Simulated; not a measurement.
AlGaN2: one atom moved over a plane

Computed with an electronic-structure code, DFT r2SCAN, scalar-relativistic, plane waves, PAW. Cutoff 500 eV, Γ-centred 12×12×6 k-points, Gaussian smearing of 0.05 eV. No spin polarisation. Energies are free energies at this smearing, counted from the undisturbed cell; pressure is positive in compression.

Zero of the scan (as given, not relaxed at this level; it stands at -0.4 GPa, and it needn't be the usual structure):

```xyz
4
Lattice="3.1453 0.0000 0.0000 -1.5726 2.7239 0.0000 0.0000 0.0000 5.0969" Properties=species:S:1:pos:R:3 pbc="T T T"
Al    3.1453    0.0000    5.0931
Ga    1.5726    0.9080    2.5340
N     1.5726    0.9080    0.5699
N     3.1453    0.0000    3.2017
```

Atom 1 (Al) is moved by p along (0.707, 0.707, 0.000) and q along (0.000, 0.000, 1.000) (Å), all else fixed. Points are written (p, q).

Energy above the undisturbed cell in eV/cell (a dash: not computed):

```csv
p \ q,-0.450,-0.225,0.000,0.225,0.450
-0.450,3.66,1.32,1.18,2.06,3.17
-0.225,4.04,–,0.33,–,1.78
0.000,4.20,0.76,0.00,0.42,1.25
0.225,4.09,–,–,–,–
0.450,4.05,–,2.43,–,5.44
```

Pressure in GPa:

```
 p \ q  -0.450  -0.225  0.000  0.225  0.450
-0.450    21.8     8.5    8.6   14.5   21.3
-0.225    25.2       –    2.2      –   10.1
 0.000    26.4     4.9   -0.4    1.5    5.7
 0.225    25.6       –      –      –      –
 0.450    25.7       –   18.2      –   36.5
```

Gap on the k-mesh in eV:

```csv
p \ q,-0.450,-0.225,0.000,0.225,0.450
-0.450,0.31,1.82,2.82,2.61,2.22
-0.225,0.69,–,3.15,–,2.40
0.000,1.06,2.73,3.37,2.91,2.48
0.225,0.72,–,–,–,–
0.450,0.44,–,3.02,–,2.33
```

Run times: 17 of the runs behind this (r2SCAN single point; inputs of 4 atoms) took 12 to 74 s of wall time each (median 52 s), on one thread of Arm Neoverse V2 or Intel Xeon at 2.7 GHz. Launch command: `dft run input.yaml --threads 1 --pin off --max-ram 2560MiB --backend cpu --events-out ev --progress --plain --runs-dir out`. The hosts were shared, and the program was a development build.
